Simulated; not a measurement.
# LaGe3Ir (P1): convergence with wavefunction cutoff

Aim: find how far wavefunction cutoff must go before the results for LaGe3Ir settle, at PBEsol+U. This setting moves, with any that are tied to it; all else stays.

All numbers are computed with an electronic-structure code; they aren't measurements. Logs are shortened: lines on timing, memory, paths and dates and some standing lists are left out, and cuts for length are marked.

## Step 1: The cell of the first run

The typed cell holds 5 atoms: a = 5.951 Å, b = 5.951 Å, c = 5.951 Å, α = 136.11°, β = 136.11°, γ = 63.80°.

The cell is a database's computed one.

The cell isn't the ideal one: atoms moved at random, drawn with an rms of 0.05 Å.

## Step 2: With wavefunction cutoff 200 eV

input.yaml

```yaml
crystal:
  lattice:
    - [-2.2236166581, 2.2236166581, 5.0517630417]
    - [2.2236166581, -2.2236166581, 5.0517630417]
    - [2.2236166581, 2.2236166581, -5.0517630417]
  atoms:
    - { symbol: Ir, position: [0.247824, 0.245306, 0.004806] }
    - { symbol: La, position: [0.581444, 0.571917, 0.00042] }
    - { symbol: Ge, position: [-0.00228, 0.008917, 0.002324] }
    - { symbol: Ge, position: [0.851686, 0.342635, 0.508746] }
    - { symbol: Ge, position: [0.334235, 0.847586, 0.493846] }
hamiltonian:
  xc: pbesol
  pseudopotentials: { kind: paw }
  hubbard:
    sites:
      - { species: Ir, l: d, u_eff: 1.0 }
      - { species: La, l: f, u_eff: 4.0 }
kpoints:
  mp_grid: { grid: [5, 5, 6] }
scf:
  occupations: { method: cold, width: 0.1 }
output:
  forces: true
  stress: true
  eigenvalues: true
basis:
  ecutwfc: "200 eV"
```

Potentials or basis: built-in PAW.

On the command line:

```bash
$ dft run input.yaml --threads 2 --pin off --max-ram 5632MiB --backend cpu --events-out ev --progress --plain --runs-dir out
```

Output:

```text
Warning: basis.ecutwfc = 200 eV is below the records' recommended 420 eV, and the density's cutoff is lower with it unless basis.ecutrho_ratio is high enough to keep the records' density cutoff: compare with a run at a higher cutoff
Warning: RAYON_NUM_THREADS=2 ignored (pool sized by the plan → 2); use --threads N
Ir: projections on atomic orbitals take those of the free atom [Kr 4d10 4f14] 5s2 5p6 5d7 6s2, of charge +0.00 (hamiltonian.pseudopotentials.projection_atoms); the dataset's partial waves leave at most 8.4e-5 of an orbital's norm unspanned inside its sphere
La: projections on atomic orbitals take those of the free atom [Kr 4d10] 4f0 5s2 5p6 5d1 6s2, of charge +0.00 (hamiltonian.pseudopotentials.projection_atoms); the dataset's partial waves leave at most 1.9e-5 of an orbital's norm unspanned inside its sphere
Ge: projections on atomic orbitals take those of the free atom [Ar] 3d10 4s2 4p2, of charge +0.00 (hamiltonian.pseudopotentials.projection_atoms); the dataset's partial waves leave at most 1.2e-6 of an orbital's norm unspanned inside its sphere
Engine: dft, aarch64-unknown-linux-gnu
Pseudopotentials: kind: paw
Pseudopotential: Ir, paw, valence charge 17, recommended cutoff 420 eV (normal), Ir.paw
Pseudopotential: La, paw, valence charge 11, recommended cutoff 420 eV (normal), La.paw
Pseudopotential: Ge, paw, valence charge 14, recommended cutoff 420 eV (normal), Ge.paw
Functional definition: PBEsol
  exchange = pbesol_x
  correlation = pbesol_c
Crystal: 5 atoms, lattice volume = 99.913 Å³
Basis set: ecut = 200 eV, 615 PW (Γ), exchange–correlation on 60×60×60 points (8 copies of the dense FFT grid, shifted against one another)
Bands: 42, of which v1, the nominal top of the filled ones, is band 35 counted from 1 (34 counted from 0)
Symmetry: 1 space group operations
Space group: P1 (ITA 1), of the structure as read, at distance tolerance 4.6e-5 Å
k-points: 76 of 150 (time reversal used)
Non-local potential: Ir, projectors of the file, l = 0: 3, l = 1: 2, l = 2: 2, l = 3: 1
Non-local potential: La, projectors of the file, l = 0: 3, l = 1: 2, l = 2: 2, l = 3: 3
Non-local potential: Ge, projectors of the file, l = 0: 2, l = 1: 2, l = 2: 3, l = 3: 1
PAW form: soft (Blöchl's): semilocal exchange-correlation on the pseudo side does not see the compensation charge
PAW frozen core: Ir, regenerated for the run's functional, and the local potential with it (the file was generated under x = pbe(κ = 0.804, μ = 0.2195149727645171), c = pbe(β = 0.06672455060314922))
PAW frozen core: La, regenerated for the run's functional, and the local potential with it (the file was generated under x = pbe(κ = 0.804, μ = 0.2195149727645171), c = pbe(β = 0.06672455060314922))
PAW frozen core: Ge, regenerated for the run's functional, and the local potential with it (the file was generated under x = pbe(κ = 0.804, μ = 0.2195149727645171), c = pbe(β = 0.06672455060314922))
PAW one-centre angular grid: Ir, 590 points (default); XC on 64 Gauss nodes
PAW one-centre angular grid: La, 590 points (default); XC on 64 Gauss nodes
PAW one-centre angular grid: Ge, 590 points (default); XC on 64 Gauss nodes
Initial density: superposition of atomic densities (chi_scale 0.1, normalization cell, long waves kept (reshape's long-wave potential 0.00 eV rms))
Initial wavefunctions: pseudopotential atomic-orbital guess
Functional: x = pbesol(κ = 0.804, μ = 0.12345679012345678), c = pbesol(β = 0.046)
SCF iter   1: F=—  HF=-30696.104382 eV  |F-HF|=—  |Δ(HF+E_count)|=         —  Δρ=1.04e-1  dr2=1.46e1  ethr=3.10e-3  ⟨swp⟩=4.7  Hψ=10127  notcnv=0
preconditioner: auto → Kerker (q_TF=auto, 2.571 Å⁻¹)  [metal: Δε(μ)=0.025 eV  Ē_g=17.054 eV  σ=0.100 eV  W_gap=0.17  n_scr=32 (ndim 8)  ℏωp=28.8 eV  f_vac=0.002  D(μ)=1.37/eV (n_scr^D=10)]
SCF iter   2: F=—  HF=-30687.705785 eV  |F-HF|=—  |Δ(HF+E_count)|=    8.40e0  S|Δr|=    0.00e0  Δρ=3.33e-2  dr2=9.22e-1  ethr=3.10e-3  ⟨swp⟩=3.0  Hψ=7192  notcnv=0  defer=152
SCF iter   3: F=—  HF=-30687.451822 eV  |F-HF|=—  |Δ(HF+E_count)|=   2.54e-1  S|Δr|=    0.00e0  Δρ=1.57e-2  dr2=2.31e-1  ethr=1.32e-3  ⟨swp⟩=2.4  Hψ=6130  notcnv=0  defer=155
SCF iter   4: F=—  HF=-30687.424282 eV  |F-HF|=—  |Δ(HF+E_count)|=   2.75e-2  S|Δr|=    0.00e0  Δρ=3.55e-3  dr2=3.35e-2  ethr=3.30e-4  ⟨swp⟩=2.0  Hψ=6028  notcnv=0  defer=155
SCF iter   5: F=—  HF=-30687.415440 eV  |F-HF|=—  |Δ(HF+E_count)|=   8.84e-3  S|Δr|=    0.00e0  Δρ=1.46e-3  dr2=5.24e-3  ethr=4.79e-5  ⟨swp⟩=2.0  Hψ=3919  notcnv=0  defer=155
SCF iter   6: F=—  HF=-30687.414281 eV  |F-HF|=—  |Δ(HF+E_count)|=   1.16e-3  S|Δr|=    0.00e0  Δρ=4.00e-4  dr2=2.05e-4  ethr=7.48e-6  ⟨swp⟩=2.0  Hψ=4206  notcnv=0  defer=155
SCF iter   7: F=—  HF=-30687.414235 eV  |F-HF|=—  |Δ(HF+E_count)|=   4.56e-5  S|Δr|=    0.00e0  Δρ=8.29e-5  dr2=8.72e-6  ethr=2.92e-7  ⟨swp⟩=2.0  Hψ=4403  notcnv=0  defer=155
SCF iter   8: F=—  HF=-30687.414236 eV  |F-HF|=—  |Δ(HF+E_count)|=   1.37e-6  S|Δr|=    0.00e0  Δρ=2.28e-5  dr2=7.16e-7  ethr=1.25e-8  ⟨swp⟩=2.1  Hψ=4383  notcnv=0  defer=155
SCF iter   9: F=-30687.414236 eV  HF=-30687.414236 eV  |F-HF|=7.54e-8  |Δ(HF+E_count)|=   4.52e-8  S|Δr|=    0.00e0  Δρ=7.41e-6  dr2=7.09e-8  ethr=1.43e-10  ⟨swp⟩=12.4  Hψ=14907  notcnv=0
SCF 1 converged in 9 iterations: F = -30687.414236 eV  dr2 = 7.09e-8
SCF converged after 9 iterations
Stability not checked: this state was not tested for a lower state beside it, because cold or Methfessel-Paxton smearing, or corrected tetrahedra, fill the levels in a way that the test cannot read (fill_not_monotonic; see scf.lower_state_search)
Free energy (F): -30687.414236 eV
Harris-Foulkes:  -30687.414236 eV  (|F-HF|=7.54e-8)
Internal energy: -30687.412022 eV  (E = F + TS)
E sigma→0 (E₀):  -30687.413498 eV
Entropy (-TS):   -0.002214 eV (-0.443 meV/atom)
Fermi energy:    13.923923 eV
--- Per-component energies (eV) ---
  E_band       = -647.039993
  E_kinetic    = 1190.487237
  E_local      = -9012.442799  (includes V_loc(G=0)·N_el)
  E_nonlocal   = 1532.709765
  E_hartree    = 3897.511491
  E_xc         = -636.998459
  E_vxc        = -650.638467  (∫ρ·V_xc dr)
  E_hubbard    = 0.913342  (on-site DFT+U / exact-exchange correction)
  E_vhub       = -2.412546  (the Hubbard potential's part of the band-sum identity)
  E_paw        = -20460.100958  (= ΣΔE_a)
  E_vpaw       = -1499.732351  (= ΣTr[D̂ρ^β])
  E_aug_tail   = -0.033266  (compensation charges beyond the density's cutoff)
  E_ewald      = -7202.646977
  E_core_change = 3.188603  (= ΣΔE_core)
  E_smearing   = -0.002214  (= −TS)
  E_closure    = 0.000000  (closes the sum)
  Σ components = -30687.414236   (vs F -30687.414236, Δ=0.00e0)
--- Forces (eV/Å), atoms counted from 1 ---
  atom   1  Ir     0.15984123     0.33011245    -0.54281598
  atom   2  La     0.08251988    -0.02228433     0.70577756
  atom   3  Ge    -0.22013191    -0.03335639     0.26063235
  atom   4  Ge     0.19457829    -0.65423060    -0.14985902
  atom   5  Ge    -0.21680185     0.37976322    -0.27377889
  max |Σ_I F_I| component: 4.40e-5 eV/Å
--- Stress (GPa, compression-positive) ---
       -0.368303       0.401423      -0.671828
        0.401423      -0.072898      -0.838887
       -0.671828      -0.838887      -3.912658
  P = ⅓ Tr σ = -1.4513 GPa (-14.513 kbar)
--- Band table (eV; the first three rows and the last of 76) ---
  k-point 0: bands = ["-80.6499", "-36.0715", "-36.0371", "-36.0302", "-19.2247", "-14.7869", "-14.6192", "-14.5559", "-14.5150", "-14.5087", "-14.4623", "-14.3831", "-14.3108", "-14.3056", "-14.2869", "-14.2364", "-14.2302", "-14.0747", "-14.0609", "-13.9189", "-2.9898", "-2.8499", "-2.8464", "1.7349", "6.2037", "6.2770", "9.0022", "9.0088", "9.9767", "10.6993", "10.9654", "11.1201", "12.3823", "12.3928", "14.0800", "14.1113", "15.0682", "15.2414", "16.3149", "17.6711", "17.6967", "18.2140"]
  k-point 1: bands = ["-80.6630", "-36.1755", "-36.1345", "-36.1296", "-19.2342", "-14.7750", "-14.6336", "-14.6154", "-14.5936", "-14.5719", "-14.5379", "-14.5311", "-14.5095", "-14.4595", "-14.3718", "-14.3584", "-14.3128", "-14.3088", "-14.2671", "-14.2038", "-2.9924", "-2.9217", "-2.9024", "2.2029", "5.6799", "6.2625", "8.4863", "9.1564", "10.2771", "10.5671", "11.0037", "11.4236", "12.2181", "12.4516", "12.8522", "13.5732", "15.4397", "16.2316", "16.6322", "17.0046", "17.4431", "18.0598"]
  k-point 2: bands = ["-80.6709", "-36.2600", "-36.2256", "-36.1677", "-19.2374", "-14.7803", "-14.7674", "-14.7378", "-14.6905", "-14.6830", "-14.6545", "-14.6501", "-14.5332", "-14.5049", "-14.4883", "-14.4709", "-14.4263", "-14.3970", "-14.3870", "-14.3579", "-3.0495", "-3.0047", "-2.9514", "3.3280", "4.9783", "5.8071", "8.1575", "9.4256", "9.6482", "10.3032", "10.7954", "11.5319", "11.9398", "11.9630", "12.3342", "15.4862", "15.6608", "16.5203", "17.1097", "17.3772", "17.5385", "18.0032"]
  k-point 75: bands = ["-80.6702", "-36.2574", "-36.1968", "-36.1699", "-19.2375", "-14.7848", "-14.7577", "-14.7150", "-14.7080", "-14.6658", "-14.6349", "-14.5940", "-14.5548", "-14.5391", "-14.4958", "-14.4674", "-14.4073", "-14.3932", "-14.3092", "-14.2929", "-3.0752", "-2.9755", "-2.9293", "3.1634", "4.8388", "6.0762", "8.4367", "9.4118", "9.6612", "10.2135", "10.9037", "11.3927", "11.9279", "12.1388", "12.7220", "14.7728", "15.6186", "16.4052", "16.7509", "16.8880", "17.8731", "17.9809"]
Occupation matrices written to <dir>
```

occupation_matrices:

```text
# The occupation matrices of the corrected shells as a run of the program 0.0.0 ended. An entry of
# hamiltonian.hubbard.sites starts from them by `starting_ns: <path of this file>`, where that key's refused
# combinations let it.
[... 35 lines left out ...]
      - [-1.8254131702795346e-5, -5.41295131096894e-5, 4.170156790034679e-5, 0.007677958715847415, 4.9578553854430624e-6, -4.009415239679605e-5, -6.798755902881851e-5]
      - [-3.939489974741977e-5, -4.7742796872572016e-5, 1.0391111252989181e-5, 4.9578553854430624e-6, 0.005301223305947308, -3.4924688271186135e-6, -1.3777042733430554e-5]
      - [3.373125786566524e-5, 0.0013699068332224155, -1.831204693379946e-5, -4.009415239679605e-5, -3.4924688271186135e-6, 0.005598704425904791, -8.160900536054553e-5]
      - [-8.400785656692195e-5, 2.3981048136187696e-5, -0.0013680862846494643, -6.798755902881851e-5, -1.3777042733430554e-5, -8.160900536054553e-5, 0.005598204361126506]
```

It took 10 s on 2 threads of Arm Neoverse V2, shared host; peak memory 0.53 GiB.

Results:

| Item | Value |
| --- | --- |
| Free energy | -30687.4142 eV |
| Pressure | -1.5 GPa |
| Largest force | 0.711 eV/Å |
| Band gap on the k mesh | none (metal or under the smearing width) |

## Step 3: With wavefunction cutoff 250 eV

input.yaml: that of step 2 with these lines changed.

```diff
@@ -27,2 +27,2 @@
 basis:
-  ecutwfc: "200 eV"
+  ecutwfc: "250 eV"
```

Potentials or basis: built-in PAW.

On the command line:

```bash
$ dft run input.yaml --threads 2 --pin off --max-ram 5632MiB --backend cpu --events-out ev --progress --plain --runs-dir out
```

Wall time 12 s (2 threads of Arm Neoverse V2, shared host); peak memory 0.54 GiB.

What came out:

```
Free energy            : -30717.9463 eV
Pressure               : -1.8 GPa
Largest force          : 0.585 eV/Å
Band gap on the k mesh : none (metal or under the smearing width)
```

## Step 4: With wavefunction cutoff 300 eV

input.yaml: that of step 3 with these lines changed.

```diff
@@ -27,2 +27,2 @@
 basis:
-  ecutwfc: "250 eV"
+  ecutwfc: "300 eV"
```

On the command line:

```bash
$ dft run input.yaml --threads 2 --pin off --max-ram 5632MiB --backend cpu --events-out ev --progress --plain --runs-dir out
```

Wall time 15 s (2 threads of Arm Neoverse V2, shared host); peak memory 0.59 GiB.

Results:

```
Free energy            : -30722.8814 eV
Pressure               : -1.2 GPa
Largest force          : 0.679 eV/Å
Band gap on the k mesh : none (metal or under the smearing width)
```

## Step 5: With wavefunction cutoff 350 eV

input.yaml: that of step 4 with these lines changed.

```diff
@@ -27,2 +27,2 @@
 basis:
-  ecutwfc: "300 eV"
+  ecutwfc: "350 eV"
```

On the command line:

```bash
$ dft run input.yaml --threads 2 --pin off --max-ram 5632MiB --backend cpu --events-out ev --progress --plain --runs-dir out
```

Run time: 19 s. Hardware: 2 threads of Arm Neoverse V2, shared host; peak memory 0.66 GiB.

Results:

```
Free energy            : -30723.4632 eV
Pressure               : -1.2 GPa
Largest force          : 0.682 eV/Å
Band gap on the k mesh : none (metal or under the smearing width)
```

## Step 6: With wavefunction cutoff 400 eV

input.yaml: that of step 5 with these lines changed.

```diff
@@ -27,2 +27,2 @@
 basis:
-  ecutwfc: "350 eV"
+  ecutwfc: "400 eV"
```

Potentials or basis: built-in PAW.

On the command line:

```bash
$ dft run input.yaml --threads 2 --pin off --max-ram 5632MiB --backend cpu --events-out ev --progress --plain --runs-dir out
```

It took 22 s on 2 threads of Arm Neoverse V2, shared host; peak memory 0.73 GiB.

The run converged. Its results:

```
Free energy            : -30723.4993 eV
Pressure               : -1.2 GPa
Largest force          : 0.679 eV/Å
Band gap on the k mesh : none (metal or under the smearing width)
```

## Step 7: With wavefunction cutoff 450 eV

input.yaml: that of step 6 with these lines changed.

```diff
@@ -27,2 +27,2 @@
 basis:
-  ecutwfc: "400 eV"
+  ecutwfc: "450 eV"
```

On the command line:

```bash
$ dft run input.yaml --threads 2 --pin off --max-ram 5632MiB --backend cpu --events-out ev --progress --plain --runs-dir out
```

Run time: 22 s. Hardware: 2 threads of Arm Neoverse V2, shared host; peak memory 0.81 GiB.

It converged, with:

* Free energy: -30723.5029 eV
* Pressure: -1.2 GPa
* Largest force: 0.679 eV/Å
* Band gap on the k mesh: none (metal or under the smearing width)

## Step 8: With wavefunction cutoff 500 eV

input.yaml: that of step 7 with these lines changed.

```diff
@@ -27,2 +27,2 @@
 basis:
-  ecutwfc: "450 eV"
+  ecutwfc: "500 eV"
```

On the command line:

```bash
$ dft run input.yaml --threads 2 --pin off --max-ram 5632MiB --backend cpu --events-out ev --progress --plain --runs-dir out
```

Wall time 25 s (2 threads of Arm Neoverse V2, shared host); peak memory 0.89 GiB.

The run converged. Its results:

```
Free energy            : -30723.5061 eV
Pressure               : -1.2 GPa
Largest force          : 0.679 eV/Å
Band gap on the k mesh : none (metal or under the smearing width)
```

## Step 9: With wavefunction cutoff 600 eV

input.yaml: that of step 8 with these lines changed.

```diff
@@ -27,2 +27,2 @@
 basis:
-  ecutwfc: "500 eV"
+  ecutwfc: "600 eV"
```

Potentials or basis: built-in PAW.

On the command line:

```bash
$ dft run input.yaml --threads 2 --pin off --max-ram 5632MiB --backend cpu --events-out ev --progress --plain --runs-dir out
```

It took 32 s on 2 threads of Arm Neoverse V2, shared host; peak memory 1.1 GiB.

It converged, with:

| Quantity | Value |
| --- | --- |
| Free energy | -30723.5075 eV |
| Pressure | -1.2 GPa |
| Largest force | 0.679 eV/Å |
| Band gap on the k mesh | none (metal or under the smearing width) |

## Step 10: With wavefunction cutoff 800 eV

input.yaml: that of step 9 with these lines changed.

```diff
@@ -27,2 +27,2 @@
 basis:
-  ecutwfc: "600 eV"
+  ecutwfc: "800 eV"
```

On the command line:

```bash
$ dft run input.yaml --threads 2 --pin off --max-ram 5632MiB --backend cpu --events-out ev --progress --plain --runs-dir out
```

It took 51 s on 2 threads of Arm Neoverse V2, shared host; peak memory 1.5 GiB.

It converged, with:

| Quantity | Value |
| --- | --- |
| Free energy | -30723.5081 eV |
| Pressure | -1.2 GPa |
| Largest force | 0.679 eV/Å |
| Band gap on the k mesh | none (metal or under the smearing width) |

## Step 11: Summary

| wavefunction cutoff | energy less the tightest run, at zero smearing (meV/atom) | pressure (GPa) | largest force (eV/Å) | SCF cycles | CPU time (s) | peak memory (GiB) |
| --- | --- | --- | --- | --- | --- | --- |
| 200 eV | 7218.67 | -1.45 | 0.711 | 9 | 20 | 0.53 |
| 250 eV | 1112.33 | -1.75 | 0.585 | 9 | 23 | 0.54 |
| 300 eV | 125.33 | -1.17 | 0.679 | 9 | 29 | 0.59 |
| 350 eV | 8.98 | -1.18 | 0.682 | 10 | 38 | 0.66 |
| 400 eV | 1.77 | -1.21 | 0.679 | 10 | 45 | 0.73 |
| 450 eV | 1.04 | -1.21 | 0.679 | 10 | 43 | 0.81 |
| 500 eV | 0.39 | -1.21 | 0.679 | 10 | 50 | 0.89 |
| 600 eV | 0.12 | -1.21 | 0.679 | 10 | 64 | 1.1 |
| 800 eV | 0.00 | -1.22 | 0.679 | 11 | 100 | 1.5 |

Against the tightest run, the energy stays within 1 meV/atom from 500 eV on; the pressure stays within 0.1 GPa from 300 eV on; the largest force stays within 0.005 eV/Å from 300 eV on. The tightest run that finished is the yardstick and may itself not be fully converged.

Caveats: the magnetic or orbital state may not be the lowest; U without spin polarisation on a metal has little footing; the PAW data sets come from PBE, with cores solved anew for the run's functional, which leaves a small shift of forces and pressure; the U is typed as a test and isn't derived for this compound.
